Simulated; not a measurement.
**Field gradients of Mg₃BH₃O₆ from run to run**

Cell of run 1: a computed structure from the Materials Project (it need not be an observed phase).

Space group P6_3/m (No. 176); a = 9.1164, c = 3.2062 Å, γ = 120.00°.

| site | Wyckoff | site symmetry | x | y | z |
| --- | --- | --- | --- | --- | --- |
| Mg | 6h | m.. | 0.6240 | 0.6567 | 0.7500 |
| B | 2c | -6.. | 0.3333 | 0.6667 | 0.2500 |
| H | 6h | m.. | 0.1663 | 0.1711 | 0.7500 |
| O15 | 6h | m.. | 0.3984 | 0.8423 | 0.2500 |
| O17 | 6h | m.. | 0.9140 | 0.2060 | 0.2500 |

One atom of each set is listed.

Relaxed positions (PBE, cell held):

Mg (0.6236, 0.6571, 0.7500)
B (0.3333, 0.6667, 0.2500)
H (0.1679, 0.1716, 0.7500)
O15 (0.3987, 0.8423, 0.2500)
O17 (0.9149, 0.2069, 0.2500)

All runs are DFT with the program (plane waves and PAW, scalar-relativistic unless spin–orbit coupling is named, Γ-centred meshes, Fermi–Dirac smearing where given) in this cell.

Run 1: PBE, atoms as given; 420 eV, 3×3×7 k-points, smearing 0.02 eV.
Run 2: PBE, atoms relaxed; 420 eV, 3×3×7 k-points, smearing 0.02 eV.
Run 3: r2SCAN, at the relaxed atoms; 500 eV, 3×3×7 k-points, smearing 0.02 eV.

```tsv
run	B V_zz (η)	H V_zz (η)	O15 V_zz (η)	O17 V_zz (η)
1	2.68 (0.00)	4.24 (0.00)	-7.02 (0.84)	13.41 (0.01)
2	?	?	?	?
3	2.81 (0.00)	4.28 (0.00)	-7.15 (0.82)	13.96 (0.00)
```

V_zz in 10²¹ V/m²; 4 of the 5 sets of like atoms are followed.

Task: Estimate the row of run 2.

Result: B: 2.68 (0.00); H: 4.35 (0.00); O15: -7.02 (0.84); O17: 13.27 (0.01). It lies nearest to run 1, from whose tensors on these sites it differs by 0.21 at most (largest principal value of the difference, on O17). Taken one at a time, the functional (r2SCAN with its higher cutoff) moves the tensors on these sites by up to 0.70 (largest principal value of the change, on O17), the positions of the atoms (as given or relaxed) by 0.21 (O17).

In run 3 the atoms aren't at the calculated equilibrium (largest force 0.40 eV/Å). The cell isn't the equilibrium one in run 3 (calculated pressure -5 GPa), and the entry's cell may itself be off.

Run times: 3 timed runs behind this (inputs of 26 atoms) took 22 to 38 s of wall time each, on one thread of Intel Xeon Platinum 8488C (Sapphire Rapids). Launch command: `dft run input.yaml --threads 1 --pin off --max-ram 2560MiB --backend cpu --events-out ev --progress --plain --runs-dir out`. The hosts were shared with other jobs. The program was a development build.
